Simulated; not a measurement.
Runs of the program on Mg. The structure is cubic, space group Fm-3m (No. 225). The conventional cell has a = 4.489 Å, b = 4.489 Å, c = 4.489 Å, α = 90.00°, β = 90.00°, γ = 90.00°. Mg (site symmetry m-3m) has 12 Mg at 3.17 Å as nearest neighbours. This isn't the form of Mg at room conditions, which is hcp.

| task | level | potentials or basis | spin | cell | cutoff (eV) | smearing | scf mixing algorithm | scf mixing beta | moments locked | magnetic field | basis error allowed | other keys | gap on the mesh (eV) | pressure (GPa) | moment (μB) |
| --- | --- | --- | --- | --- | --- | --- | --- | --- | --- | --- | --- | --- | --- | --- | --- |
| single point | r2SCAN | all-electron PAW datasets made for the crystal | collinear, ferromagnetic start | as given | 180 | cold 0.1 eV | anderson | 0.2 | - | - | - | scf.mixing.algorithm = anderson; scf.mixing.beta = 0.2 | none | 0.2 | 0.00 |
| single point | revPBE | all-electron LAPW, non-relativistic | collinear, random start, moments held on the sites | as given | 118 | methfessel-paxton 0.1 eV | - | - | each atom's moment, at its start value | - | 0.0005 eV/atom | - | none | - | 0.32 |
| magnetic field | PBE-LYP | all-electron LAPW, non-relativistic | collinear, ferromagnetic start | cell strained at random at fixed volume | 126 | gaussian 0.15 eV | - | - | - | 100 T | 0.0005 eV/atom | - | none | 1.3 | 0.00 |
| band structure | rPW86-PBE+D4 | all-electron PAW datasets made for the crystal | collinear, ferromagnetic start | as given | 180 | fermi-dirac 0.15 eV | - | - | - | - | - | - | - | (a) | 0.00 |
| band structure | r2SCAN+D4 | all-electron LAPW, scalar-relativistic | off | cell stretched | 260 | tetrahedron | - | - | - | - | 0.0005 eV/atom | basis.ecutwfc = 260 | - | -3.0 | - |

Alike in all rows: k mesh 10 × 10 × 10.

Fill in the values left out.

(a) 0.0.

Caveats: the starting moments weren't kept (some runs); pairwise dispersion overbinds metals, which lowers pressure and volume (some runs); the SCF stop doesn't bound the stress (some runs); each atom's moment is held at its typed value, so this isn't a free magnetic state (some runs); with tetrahedron occupations forces and stress needn't match the slope of the energy (some runs).

A gap of «none» marks a metal or a gap under the smearing width.

Time and hardware: 5 timed runs behind this took 8.2 to 54 s of wall time each (median 10 s), on one thread of AMD EPYC 7R43 (Zen 3). Of these: r2SCAN+D4 band structure, 8.2 s; revPBE single point, 8.5 s; r2SCAN single point, 10 s; rPW86-PBE+D4 band structure, 15 s. Launch command: `dft run input.yaml --threads 1 --pin off --max-ram 2560MiB --backend cpu --events-out ev --progress --plain --runs-dir out`. The times give a sense of scale, and aren't a controlled comparison. The hosts were shared with other jobs. The program was a development build.
